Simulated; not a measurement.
Several inputs for Sr3ScB3O9

Cell: a COD entry.

Space group R-3:H (No. 148); a = 12.1350, c = 9.1840 Å, γ = 120.00°.

| site | Wyckoff | site symmetry | x | y | z |
| --- | --- | --- | --- | --- | --- |
| Sr | 18f | 1 | 0.7066 | 0.8032 | 0.6419 |
| Sc7 | 3b | -3. | 0.0000 | 0.0000 | 0.5000 |
| Sc8 | 3a | -3. | 0.0000 | 0.0000 | 0.0000 |
| B | 18f | 1 | 0.1927 | 0.1366 | 0.7661 |
| O15 | 18f | 1 | 0.4888 | 0.7016 | 0.5267 |
| O21 | 18f | 1 | 0.6714 | 0.5970 | 0.5198 |
| O27 | 18f | 1 | 0.0522 | 0.1644 | 0.3809 |

One atom of each set is listed; the run and its k-mesh use a cell of 32 atoms with edges of 7.65, 7.65, 7.65 Å.

Reference run. Computed with an electronic-structure code: DFT, PBE, plane waves and PAW, scalar-relativistic, 420 eV cutoff, Γ-centred 3×3×3 k-points, Fermi–Dirac smearing 0.02 eV.

It gives V_zz (10²¹ V/m²) O21 -6.13 (η 0.42), Sr -4.42 (η 0.52), B 2.58 (η 0.17), among others. Each of these runs changes the input as listed (caps on SCF iterations aside):

A. basis.ecutwfc: not typed → 58.8 Ry; kpoints.mp_grid.shift: not typed → [0.5, 0.5, 0.5]
B. hamiltonian.pseudopotentials: {kind: paw} → {kind: nc}
C. magnetization: not typed → {spin_polarized: true, spin_orbit: true}; hamiltonian.pseudopotentials: {kind: paw} → {kind: nc}

Q: How does each run end, and how far do the gradients move?

A: 

```tsv
run	O21 V_zz (η)	Sr V_zz (η)	B V_zz (η)	largest change of a gradient tensor, all atoms	note
A	-6.14 (0.42)	-4.43 (0.52)	2.58 (0.16)	0.02	converged
B	–	–	–	–	refused: output.efg without hamiltonian.pseudopotentials.kind: paw|paw_fr|all_electron or hamiltonian.pseudopotentials.kind: all_electron — the all-electron EFG reconstruction …
C	–	–	–	–	refused: 3 input errors — fix all and re-run
```

Run A moves a gradient tensor by up to 0.02, on O27 (V_zz from -5.53 to -5.55). Run C holds spin-orbit coupling on scalar files.

Run A changes basis.ecutwfc, kpoints.mp_grid.shift together, so the table can't tell their shares apart.

On the reference run: The largest force is 0.5 eV/Å, so the atoms aren't at the calculated equilibrium and relaxing them would move these values. Without spin–orbit coupling (the program notes it for Sr) the gradients can shift by some per cent, and by up to a factor of two, as the program warns.
